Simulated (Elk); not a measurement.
# HoS: Fourier components of the all-electron density

```
Ho S
1.0
     0.00000    2.73568    2.73568
     2.73568    0.00000    2.73568
     2.73568    2.73568    0.00000
Ho S
1 1
Direct
  0.00000 0.00000 0.00000
  0.50000 0.50000 0.50000
```

Atoms are numbered in the order listed.

Structure from Materials Project entry mp-1240 (possibly hypothetical), not relaxed further.

Semilocal functionals without a Hubbard term describe localised f shells poorly; where the shell is localised, the real material differs.

Runs of this kind can end on a higher state of the open shell or of the magnetic order, so this needn't be the ground state of the method.

No spin–orbit coupling, which matters for the heavy atoms here.

Theory: Elk 11.2.3 with local patches, DFT, PBE, all-electron APW+lo, Dirac cores, scalar-relativistic bands.

Sampling and basis: a Γ-centred 10×10×10 k mesh, Fermi–Dirac smearing of 0.0272 eV, R·Kmax = 8 on the mean sphere radius, lmax = 10, spin-polarised from start moments Ho1 up, ending with a cell moment of 3.38 μB; Elk's stock basis has no local orbital for empty d or f shells, so empty levels can lie too high; no run of a second program bears this one out, and levels, gaps and moments can depend on Elk's basis and start.

|F| is in electrons for the cell listed above (2 atoms), for atoms at rest (no thermal factor, no anomalous dispersion); h k l refer to that cell's reciprocal vectors, one member of each set of equal d and |F|.

```tsv
h k l	count	d (Å)	sin θ/λ (1/Å)	F modulus (e)
1 0 0	8	3.1589	0.158	?
1 0 1	6	2.7357	0.183	?
1 0 -1	12	1.9344	0.258	61.55
2 1 2	24	1.6497	0.303	39.94
0 2 0	8	1.5794	0.317	56.70
2 0 2	6	1.3678	0.366	53.12
0 2 -1	24	1.2552	0.398	35.19
2 -1 1	24	1.2234	0.409	50.20
3 2 3	24	1.1168	0.448	47.82
3 0 0	8	1.0530	0.475	31.89
1 -2 -2	24	1.0530	0.475	31.84
4 2 2	12	0.9672	0.517	43.93
1 2 -2	48	0.9248	0.541	29.34
3 3 4	24	0.9119	0.548	42.39
3 0 3	6	0.9119	0.548	42.37
1 3 4	24	0.8651	0.578	40.90
0 4 1	24	0.8344	0.599	27.45
4 2 4	24	0.8248	0.606	?
0 0 4	8	0.7897	0.633	38.46
4 0 3	24	0.7661	0.653	25.82
```

(1) Fill in the row 4 2 4.

(2) Fill in the row 1 0 1.

(3) Fill in the row 1 0 0.

(4) What is F(000)?

Answers

(1) |F| = 39.59 e.

(2) |F| = 68.80 e.

(3) |F| = 46.23 e.

(4) The number of electrons in the cell, 83.

The Elk run behind this (2 atoms in its input) took 4.8 min of wall time on one thread (processor not recorded).
